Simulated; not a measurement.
## Formation energy of GdTiSi

The computed numbers are results of r²SCAN, scalar-relativistic (collinear spin) in a plane-wave PAW code at 500 eV, 8×8×4 k-mesh, Gaussian smearing of 0.05 eV. The datasets are the program's generated set soft_2.

The chain of runs began from a cell as deposited in COD, expanded in volume.

It takes space group P4/nmm (No. 129, tetragonal). Conventional cell: a = 4.023 Å, b = 4.023 Å, c = 7.783 Å, α = 90.00°, β = 90.00°, γ = 90.00°. Gd (site symmetry 4mm) is surrounded by 5 Si at 3.00 to 3.25 Å and 4 Ti at 3.40 Å. Ti (site symmetry -4m2) has 4 Si at 2.69 Å and 4 Ti at 2.84 Å as nearest neighbours. Around Si (site symmetry 4mm) lie 4 Ti at 2.69 Å and 4 Gd at 3.00 Å. (Shells end 15 % past the nearest neighbour.)

The elements were computed in their standard states with the same datasets, cutoff and functional. The compound's run is ferromagnetic, with site spin moments Gd 7.25; Ti -0.79 μB. Total energies depend on the potentials used, so only differences within one code and one set of settings carry meaning.

Energy of the relaxed cell (6 atoms, smearing extrapolated to zero): -24983.661 eV. Elements, in eV/atom: Gd -9346.238, Ti -2504.370, Si -639.067.

Q: What is the formation energy?

A: [-24983.661 − (2 × -9346.238 + 2 × -2504.370 + 2 × -639.067)] / 6 = -0.72 eV/atom, or -69 kJ per mole of atoms.

The value is for 0 K, without zero-point energy. A negative value shows stability against the elements alone, not against other compounds or structures.

Without a U the 4f levels of Gd lie too near the Fermi level, so their share of the states there, and what hangs on it, is overstated. For elements this heavy, spin–orbit coupling would shift levels and gaps; it isn't included here. The run wasn't fully tested for a lower electronic state. Site moments are of spin, integrated over atomic spheres.

The run behind this (6 atoms in its input, 2 SCF iterations) took 83 s of wall time on 4 threads of Arm Neoverse V2, with a peak memory of 1.6 GiB. The command was `dft run input.yaml --threads 4 --pin off --max-ram 8192MiB --backend cpu --events-out ev --progress --plain --runs-dir out`. The host was shared, so the time is rough. The program was a development build.
